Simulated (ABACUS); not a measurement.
# Ni (Fm-3m) in ABACUS: further runs

Runs on Ni. Level: OLYP. Tasks: band structure, equation of state.

Everything below comes from runs of ABACUS 3.10.1. Logs are shortened: lines on timing, memory, paths and dates and some standing lists are left out, and cuts for length are marked.

## Step 1: The crystal as given

Symmetry: Fm-3m, No. 225, cubic system. Conventional cell: a = 3.475 Å, b = 3.475 Å, c = 3.475 Å, α = 90.00°, β = 90.00°, γ = 90.00°. Ni (site symmetry m-3m) has 12 Ni at 2.46 Å as nearest neighbours.

## Step 2: Band structure, OLYP, collinear spin, ferromagnetic start

Contents of INPUT:

```
INPUT_PARAMETERS
suffix              Ni
calculation         nscf
basis_type          pw
pseudo_dir          ./
symmetry            -1
dft_functional      GGA_X_OPTX+GGA_C_LYP
ecutwfc             98.0
pseudo_rcut         10
nspin               2
nbands              20
ks_solver           dav
smearing_method     fd
smearing_sigma      0.00367493
scf_thr             1e-08
scf_nmax            100
mixing_type         broyden
mixing_beta         0.4
init_chg            file
pw_diag_thr         1e-07
out_band            1
kpar                4
```

Contents of STRU:

```
ATOMIC_SPECIES
Ni 58.6934 28_Ni_18_1.7_2.2_pbe_n_v1.0.upf

LATTICE_CONSTANT
1.8897261246

LATTICE_VECTORS
0.0000000000 1.7375729350 1.7375729350
1.7375729350 0.0000000000 1.7375729350
1.7375729350 1.7375729350 0.0000000000

ATOMIC_POSITIONS
Direct

Ni
0.0
1
0.0000000000 0.0000000000 0.0000000000 1 1 1 mag 1
```

Contents of KPT:

```
K_POINTS
12
Line
0.00000000 0.00000000 0.00000000 10 // G
0.50000000 0.00000000 0.50000000 10 // X
0.50000000 0.25000000 0.75000000 10 // W
0.37500000 0.37500000 0.75000000 10 // K
0.00000000 0.00000000 0.00000000 10 // G
0.50000000 0.50000000 0.50000000 10 // L
0.62500000 0.25000000 0.62500000 10 // U
0.50000000 0.25000000 0.75000000 10 // W
0.50000000 0.50000000 0.50000000 10 // L
0.37500000 0.37500000 0.75000000 1 // K
0.62500000 0.25000000 0.62500000 10 // U
0.50000000 0.00000000 0.50000000 1 // X
```

Potentials or basis: SPMS ONCV 1.0 PBE, plane waves.

Launch:

```bash
> OMP_NUM_THREADS=1 mpirun -np 4 abacus > log
```

running log:

```text
ABACUS v3.10.1

               Atomic-orbital Based Ab-initio Computation at UStc

 ------------------------------------------------------------------------------------

 READING GENERAL INFORMATION
                           global_out_dir = OUT.Ni/
                           global_in_card = INPUT
                               pseudo_dir = ./
                              orbital_dir =
                                    DSIZE = 4
                                    GSIZE = 1

 READING UNITCELL INFORMATION
                                    ntype = 1
                  lattice constant (Bohr) = 1.88973
              lattice constant (Angstrom) = 1

 READING ATOM TYPE 1
                               atom label = Ni
                      L=0, number of zeta = 1
                      L=1, number of zeta = 1
                      L=2, number of zeta = 1
             number of atom for this type = 1
               magnetization of element 1 = 1

                        TOTAL ATOM NUMBER = 1
DIRECT COORDINATES
    atom                   x                   y                   z     mag                  vx                  vy                  vz
taud_Ni1            0.0000000000        0.0000000000        0.0000000000  1.0000        0.0000000000        0.0000000000        0.0000000000

                          Volume (Bohr^3) = 70.8037
                             Volume (A^3) = 10.492

 Lattice vectors: (Cartesian coordinate: in unit of a_0)
                   +0            +1.73757            +1.73757
             +1.73757                  +0            +1.73757
             +1.73757            +1.73757                  +0
 Reciprocal vectors: (Cartesian coordinate: in unit of 2 pi/a_0)
            -0.287758           +0.287758           +0.287758
            +0.287758           -0.287758           +0.287758
            +0.287758           +0.287758           -0.287758
 The esolver type has been set to : ksdft_pw

                PAO radial cut off (Bohr) = 10

 Read in pseudopotential file is 28_Ni_18_1.7_2.2_pbe_n_v1.0.upf
                     pseudopotential type = NC
          exchange-correlation functional = PBE
                 nonlocal core correction = 1
                        valence electrons = 18
                                     lmax = 2
                           number of zeta = 4
                     number of projectors = 6
                           L of projector = 0
                           L of projector = 0
                           L of projector = 1
                           L of projector = 1
                           L of projector = 2
                           L of projector = 2
 XC functional updated to : GGA_X_OPTX+GGA_C_LYP
          exchange-correlation functional = GGA_X_OPTX+GGA_C_LYP
     initial pseudo atomic orbital number = 10
 The readin total magnetization is 1

 SETUP THE ELECTRONS NUMBER
            electron number of element Ni = 18
      total electron number of element Ni = 18
            AUTOSET number of electrons:  = 18
                           occupied bands = 9
                                   NBANDS = 20
                                   NLOCAL = 9

%%%%%%%%%%%%%%%%%%%%%%%%%%%%%%%%%%%%%%%%%%%%%%%%%%%%%%%%%%%%%%%%%%%%%%%%%%%%%%%%%%%%%%%%%%%%%%%%%%%%%%%%%%
 Warning: the number of valence electrons in pseudopotential > 10 for Ni: [Ar] 3d8 4s2
 Pseudopotentials with additional electrons can yield (more) accurate outcomes, but may be less efficient.
 If you're confident that your chosen pseudopotential is appropriate, you can safely ignore this warning.
%%%%%%%%%%%%%%%%%%%%%%%%%%%%%%%%%%%%%%%%%%%%%%%%%%%%%%%%%%%%%%%%%%%%%%%%%%%%%%%%%%%%%%%%%%%%%%%%%%%%%%%%%%

 SETUP THE PLANE WAVE BASIS
 energy cutoff for charge/potential (unit:Ry) = 392
            fft grid for charge/potential = [ 30, 30, 30 ]
                        fft grid division = [ 1, 1, 1 ]
        big fft grid for charge/potential = [ 30, 30, 30 ]
                                     nbxx = 27000
                                     nrxx = 27000

 SETUP PLANE WAVES FOR CHARGE/POTENTIAL
                    number of plane waves = 9377
                         number of sticks = 583

 PARALLEL PW FOR CHARGE/POTENTIAL
     PROC   COLUMNS(POT)             PW
        1            583           9377
 --------------- sum -------------------
        1            583           9377
                            number of |g| = 146
                                  max |g| = 35.4403
                                  min |g| = 0

----------- Double Check Mixing Parameters Begin ------------
mixing_type: broyden
mixing_beta: 0.4
mixing_gg0: 1
mixing_gg0_min: 0.1
mixing_beta_mag: 1.6
mixing_gg0_mag: 0
mixing_ndim: 8
----------- Double Check Mixing Parameters End ------------

 SETUP K-POINTS
                                    nspin = 2
                                   nkstot = 102
K-POINTS DIRECT COORDINATES
[... 31 lines left out ...]
        1            187           1591

 SETUP NONLOCAL PSEUDOPOTENTIALS IN PLANE WAVE BASIS
 Ni non-local projectors:
 projector 1 L=0
 projector 2 L=0
 projector 3 L=1
 projector 4 L=1
 projector 5 L=2
 projector 6 L=2
      TOTAL NUMBER OF NONLOCAL PROJECTORS = 18

 Init Non-Local PseudoPotential table :
 Init Non-Local-Pseudopotential done.

                                     npwx = 1211

 Make real space PAO into reciprocal space.
       max mesh points in Pseudopotential = 1001
     dq(describe PAO in reciprocal space) = 0.01
                                    max q = 1192

 number of pseudo atomic orbitals for Ni is 4
WARNING: norm of atomic wavefunction # 4 of atomic type Ni is 0.999945, renormalized

 -------------------------------------------
 NONSELF-CONSISTENT
 -------------------------------------------
                                 init_chg = file
 try to read charge from file
 Read in the charge density: OUT.Ni//Ni-CHARGE-DENSITY.restart

 PW ALGORITHM --------------- ION=   1  ELEC=   1--------------------------------
 k(1/204) Iter steps (avg)=11 threshold=1e-07
 k(2/204) Iter steps (avg)=11 threshold=1e-07
 k(3/204) Iter steps (avg)=12 threshold=1e-07
 k(4/204) Iter steps (avg)=12 threshold=1e-07
 k(5/204) Iter steps (avg)=11 threshold=1e-07
 k(6/204) Iter steps (avg)=17 threshold=1e-07
 k(7/204) Iter steps (avg)=15 threshold=1e-07
 k(8/204) Iter steps (avg)=15 threshold=1e-07
 k(9/204) Iter steps (avg)=15 threshold=1e-07
 k(10/204) Iter steps (avg)=23 threshold=1e-07
[... 32 lines left out ...]
 k(43/204) Iter steps (avg)=16 threshold=1e-07
 k(44/204) Iter steps (avg)=16 threshold=1e-07
 k(45/204) Iter steps (avg)=15 threshold=1e-07
 k(46/204) Iter steps (avg)=15 threshold=1e-07
 k(47/204) Iter steps (avg)=14 threshold=1e-07
 k(48/204) Iter steps (avg)=15 threshold=1e-07
 k(49/204) Iter steps (avg)=17 threshold=1e-07
 k(50/204) Iter steps (avg)=20 threshold=1e-07
 k(51/204) Iter steps (avg)=18 threshold=1e-07
 k(52/204) Iter steps (avg)=20 threshold=1e-07
[... levels at 52 k points of this process ...]

          total magnetism (Bohr mag/cell) = 0.665082
       absolute magnetism (Bohr mag/cell) = 0.759821
                        nelec for spin up = 9.33254
                      nelec for spin down = 8.66746

 Density error is 0.00000000000
                          Error Threshold = 1.00000000000e-07
----------------------------------------------------------
     Energy           Rydberg                 eV
----------------------------------------------------------
 E_KohnSham     -313.1072906484      -4260.0432381603
 E_KS(sigma->0) -313.1065922158      -4260.0337354970
 E_Harris       -313.1072906484      -4260.0432381603
 E_band         -17.1505543689       -233.3452632761
 E_one_elec     -121.8186027701      -1657.4271200716
 E_Hartree      73.2205668633        996.2169201302
 E_xc           -38.3043270210       -521.1571055416
 E_Ewald        -226.2035308553      -3077.6569273507
 E_entropy(-TS) -0.0013968652        -0.0190053267
 E_descf        0.0000000000         0.0000000000
 E_exx          0.0000000000         0.0000000000
 E_Fermi        1.5619463854         21.2513708125
----------------------------------------------------------

 charge density convergence is achieved
 final etot is -4260.0432382 eV
 EFERMI = 21.251370813 eV

 STATE ENERGY(eV) AND OCCUPATIONS    NSPIN == 2
SPIN UP :
 1/26 kpoint (Cartesian) = 0.0000 0.0000 0.0000 (1211 pws)
       1       -82.6747     0.00980392
       2       -43.0354     0.00980392
       3       -43.0354     0.00980392
       4       -43.0354     0.00980392
       5        12.0916     0.00980392
       6        18.5208     0.00980392
[... 12 lines left out ...]
      19        61.2627        0.00000
      20        61.2627        0.00000

 2/26 kpoint (Cartesian) = 0.0000 0.028776 0.0000 (1183 pws)
       1       -82.6735     0.00980392
       2       -43.0412     0.00980392
       3       -43.0376     0.00980392
       4       -43.0376     0.00980392
       5        12.2249     0.00980392
       6        18.4724     0.00980392
[... 12 lines left out ...]
      19        59.1948        0.00000
      20        61.5402        0.00000

 3/26 kpoint (Cartesian) = 0.0000 0.057552 0.0000 (1171 pws)
       1       -82.6698     0.00980392
       2       -43.0580     0.00980392
       3       -43.0440     0.00980392
       4       -43.0440     0.00980392
       5        12.6189     0.00980392
       6        18.3330     0.00980392
[... 12 lines left out ...]
      19        58.6905        0.00000
      20        62.3586        0.00000

 4/26 kpoint (Cartesian) = 0.0000 0.086327 0.0000 (1171 pws)
       1       -82.6641     0.00980392
       2       -43.0840     0.00980392
       3       -43.0540     0.00980392
       4       -43.0540     0.00980392
       5        13.2533     0.00980392
       6        18.1195     0.00980392
[... 12 lines left out ...]
      19        60.7382        0.00000
      20        63.6850        0.00000

 5/26 kpoint (Cartesian) = 0.0000 0.11510 0.0000 (1170 pws)
       1       -82.6569     0.00980392
       2       -43.1164     0.00980392
       3       -43.0666     0.00980392
       4       -43.0666     0.00980392
       5        14.0814     0.00980392
       6        17.8564     0.00980392
[... 12 lines left out ...]
      19        63.0714        0.00000
      20        64.5678        0.00000

 6/26 kpoint (Cartesian) = 0.0000 0.14388 0.0000 (1174 pws)
       1       -82.6489     0.00980392
       2       -43.1520     0.00980392
       3       -43.0806     0.00980392
       4       -43.0806     0.00980392
       5        14.9977     0.00980392
       6        17.5720     0.00980392
[... 12 lines left out ...]
      19        64.8677        0.00000
      20        65.3439        0.00000

[... levels at 46 further k points ...]

 --------------------------------------------
 !FINAL_ETOT_IS -4260.043238160294 eV
 --------------------------------------------

 Output bands in file: OUT.Ni/BANDS_1.dat

 Output bands in file: OUT.Ni/BANDS_2.dat
```

Wall time 7.3 s (4 MPI ranks of Intel Xeon Platinum 8488C (Sapphire Rapids), shared host); peak memory 0.36 GiB.

Levels at the corners of the path, in eV from the Fermi level:
Spin up:
```
point  band 6  band 7  band 8  band 9  band 10  band 11  band 12  band 13
    Γ   -2.55   -2.55   -2.55   -1.34    -1.34    24.02    28.28    28.28
    X   -4.37   -0.62   -0.53   -0.53     2.75     9.67    15.51    15.51
    W   -3.19   -3.19   -1.40   -0.53     8.15     8.15    10.24    11.95
    K   -3.85   -2.19   -1.18   -0.79     6.07     7.65    10.53    17.87
    Γ   -2.55   -2.55   -2.55   -1.34    -1.34    24.02    28.28    28.28
    L   -2.53   -2.53   -0.67   -0.67    -0.15     6.11    22.48    25.58
    U   -3.85   -2.19   -1.18   -0.79     6.07     7.65    10.53    17.87
    W   -3.19   -3.19   -1.40   -0.53     8.15     8.15    10.24    11.95
    L   -2.53   -2.53   -0.67   -0.67    -0.15     6.11    22.48    25.58
    K   -3.85   -2.19   -1.18   -0.79     6.07     7.65    10.53    17.87
    U   -3.85   -2.19   -1.18   -0.79     6.07     7.65    10.53    17.87
    X   -4.37   -0.62   -0.53   -0.53     2.75     9.67    15.51    15.51
```
Spin down:
```csv
point,band 5,band 6,band 7,band 8,band 9,band 10,band 11,band 12
Γ,-9.08,-1.75,-1.75,-1.75,-0.64,-0.64,23.85,28.22
X,-4.41,-3.72,0.12,0.38,0.38,2.64,9.91,15.45
W,-3.47,-2.55,-2.55,-0.73,0.38,8.27,8.27,10.40
K,-3.64,-3.28,-1.53,-0.49,0.10,6.22,7.80,10.69
Γ,-9.08,-1.75,-1.75,-1.75,-0.64,-0.64,23.85,28.22
L,-4.49,-1.84,-1.84,-0.27,0.16,0.16,6.49,22.32
U,-3.64,-3.28,-1.53,-0.49,0.10,6.22,7.80,10.69
W,-3.47,-2.55,-2.55,-0.73,0.38,8.27,8.27,10.40
L,-4.49,-1.84,-1.84,-0.27,0.16,0.16,6.49,22.32
K,-3.64,-3.28,-1.53,-0.49,0.10,6.22,7.80,10.69
U,-3.64,-3.28,-1.53,-0.49,0.10,6.22,7.80,10.69
X,-4.41,-3.72,0.12,0.38,0.38,2.64,9.91,15.45
```

Caveat: the density is read from an earlier self-consistent run, whose mesh may be coarse; the potentials were made for another functional, which shifts forces and pressure.

## Step 3: Equation of state, OLYP, collinear spin, ferromagnetic start, 9.86 Å³/atom (volume scaled by 0.94)

Contents of run_abacus.py:

```python
"""ABACUS run from a structure file: ASE reads it, the script writes STRU, KPT and INPUT."""
import re
import subprocess
from ase.io import read
from ase.units import Bohr

atoms = read("Ni.xyz")
atoms = atoms[(-atoms.numbers).argsort(kind="stable")]  # ABACUS lists atoms element by element
pseudo = {'Ni': '28_Ni_18_1.7_2.2_pbe_n_v1.0.upf'}
orbital = {}
magmoms = [1.0]
kmesh = [10, 10, 10]
params = {
    'suffix': 'Ni',
    'calculation': 'scf',
    'basis_type': 'pw',
    'pseudo_dir': './',
    'symmetry': 1,
    'dft_functional': 'GGA_X_OPTX+GGA_C_LYP',
    'ecutwfc': 98,
    'pseudo_rcut': 10,
    'nspin': 2,
    'nbands': 14,
    'ks_solver': 'dav',
    'smearing_method': 'fd',
    'smearing_sigma': 0.00367493,
    'scf_thr': 1e-08,
    'scf_nmax': 100,
    'mixing_type': 'broyden',
    'mixing_beta': 0.4,
    'cal_force': 1,
    'cal_stress': 1,
    'kpar': 4,
}

symbols = atoms.get_chemical_symbols()
elements = list(dict.fromkeys(symbols))
lines = ["ATOMIC_SPECIES"] + [f"{e} {atoms.get_masses()[symbols.index(e)]:.4f} {pseudo[e]}" for e in elements]
if orbital:
    lines += ["", "NUMERICAL_ORBITAL"] + [orbital[e] for e in elements]
lines += ["", "LATTICE_CONSTANT", f"{1 / Bohr:.10f}", "", "LATTICE_VECTORS"]
lines += [" ".join(f"{x:.10f}" for x in v) for v in atoms.cell]
lines += ["", "ATOMIC_POSITIONS", "Direct"]
for e in elements:
    lines += ["", e, "0.0", str(symbols.count(e))]
    for i, p in enumerate(atoms.get_scaled_positions(wrap=False)):
        if symbols[i] == e:
            mag = "" if magmoms is None else " mag " + " ".join(str(x) for x in (magmoms[i] if isinstance(magmoms[i], list) else [magmoms[i]]))
            lines.append(" ".join(f"{x:.10f}" for x in p) + " 1 1 1" + mag)
open("STRU", "w").write("\n".join(lines) + "\n")
open("KPT", "w").write("K_POINTS\n0\nGamma\n%d %d %d 0 0 0\n" % tuple(kmesh))
open("INPUT", "w").write("INPUT_PARAMETERS\n" + "".join(f"{k:<20s}{v}\n" for k, v in params.items()))

done = subprocess.run(['mpirun', '-np', '4', 'abacus'])
if done.returncode:
    raise SystemExit(done.returncode)
log = open("OUT.Ni/running_scf.log").read()
print("final energy (eV):", re.findall(r"FINAL_ETOT_IS (\S+)", log))
```

Contents of Ni.xyz:

```xyz
1
Lattice="0.0000000000 1.7021023080 1.7021023080 1.7021023080 0.0000000000 1.7021023080 1.7021023080 1.7021023080 0.0000000000" Properties=species:S:1:pos:R:3 pbc="T T T"
Ni     0.0000000000      0.0000000000      0.0000000000
```

Potentials or basis: SPMS ONCV 1.0 PBE, plane waves.

Launch:

```bash
> OMP_NUM_THREADS=1 python run_abacus.py > log
```

Run time: 7.8 s. Hardware: 4 MPI ranks of Intel Xeon Platinum 8488C (Sapphire Rapids), shared host; peak memory 0.36 GiB.

The run converged. Its results:

- Free energy: -4260.6336 eV
- Pressure: 29.7 GPa
- Band gap on the k mesh: none (metal or under the smearing width)
- Net moment: 0.65 μB per cell
- Absolute moment: 0.73 μB per cell

Caveat: the potentials were made for another functional, which shifts forces and pressure.

## Step 4: Equation of state, OLYP, collinear spin, ferromagnetic start, 10.28 Å³/atom (volume scaled by 0.98)

run_abacus.py is that of step 3.

Contents of Ni.xyz:

```xyz
1
Lattice="0.0000000000 1.7259110183 1.7259110183 1.7259110183 0.0000000000 1.7259110183 1.7259110183 1.7259110183 0.0000000000" Properties=species:S:1:pos:R:3 pbc="T T T"
Ni     0.0000000000      0.0000000000      0.0000000000
```

Launch:

```bash
> OMP_NUM_THREADS=1 python run_abacus.py > log
```

Run time: 7.7 s. Hardware: 4 MPI ranks of Intel Xeon Platinum 8488C (Sapphire Rapids), shared host; peak memory 0.36 GiB.

It converged, with:

```yaml
Free_energy: -4260.6957 eV
Pressure: 18.0 GPa
Band_gap_on_the_k_mesh: none (metal or under the smearing width)
Net_moment: 0.66 μB per cell
Absolute_moment: 0.75 μB per cell
```

Caveat: the potentials were made for another functional, which shifts forces and pressure.

## Step 5: Equation of state, OLYP, collinear spin, ferromagnetic start, 10.70 Å³/atom (volume scaled by 1.02)

run_abacus.py is that of step 4.

Contents of Ni.xyz:

```xyz
1
Lattice="0.0000000000 1.7490803739 1.7490803739 1.7490803739 0.0000000000 1.7490803739 1.7490803739 1.7490803739 0.0000000000" Properties=species:S:1:pos:R:3 pbc="T T T"
Ni     0.0000000000      0.0000000000      0.0000000000
```

Launch:

```bash
> OMP_NUM_THREADS=1 python run_abacus.py > log
```

It took 7.1 s on 4 MPI ranks of Intel Xeon Platinum 8488C (Sapphire Rapids), shared host; peak memory 0.36 GiB.

It converged, with:

```
Free energy            : -4260.7305 eV
Pressure               : 8.6 GPa
Band gap on the k mesh : none (metal or under the smearing width)
Net moment             : 0.67 μB per cell
Absolute moment        : 0.77 μB per cell
```

Caveat: the potentials were made for another functional, which shifts forces and pressure.

## Step 6: Equation of state, OLYP, collinear spin, ferromagnetic start, 11.12 Å³/atom (volume scaled by 1.06)

run_abacus.py is that of step 5.

Contents of Ni.xyz:

```xyz
1
Lattice="0.0000000000 1.7716516424 1.7716516424 1.7716516424 0.0000000000 1.7716516424 1.7716516424 1.7716516424 0.0000000000" Properties=species:S:1:pos:R:3 pbc="T T T"
Ni     0.0000000000      0.0000000000      0.0000000000
```

Potentials or basis: SPMS ONCV 1.0 PBE, plane waves.

Launch:

```bash
> OMP_NUM_THREADS=1 python run_abacus.py > log
```

Run time: 7.2 s. Hardware: 4 MPI ranks of Intel Xeon Platinum 8488C (Sapphire Rapids), shared host; peak memory 0.36 GiB.

It converged, with:

```
Free energy            : -4260.7432 eV
Pressure               : 1.2 GPa
Band gap on the k mesh : none (metal or under the smearing width)
Net moment             : 0.68 μB per cell
Absolute moment        : 0.78 μB per cell
```

Caveat: the potentials were made for another functional, which shifts forces and pressure.

## Step 7: Equation of state, OLYP, collinear spin, ferromagnetic start

This step only gathers the single runs of the series.

Results:

```
Equilibrium volume : 11.20 Å³/atom (rough: see the caveat)
Bulk modulus       : 171 GPa (rough)
```

Energy against volume, from the lowest point:
| volume (Å³/atom) | energy (meV/atom) |
| --- | --- |
| 9.862 | 109.62 |
| 10.282 | 47.50 |
| 10.702 | 12.79 |
| 11.122 | 0.00 |

Caveat: the minimum lies near or beyond the end of the volumes run; the potentials were made for another functional, which shifts forces and pressure.
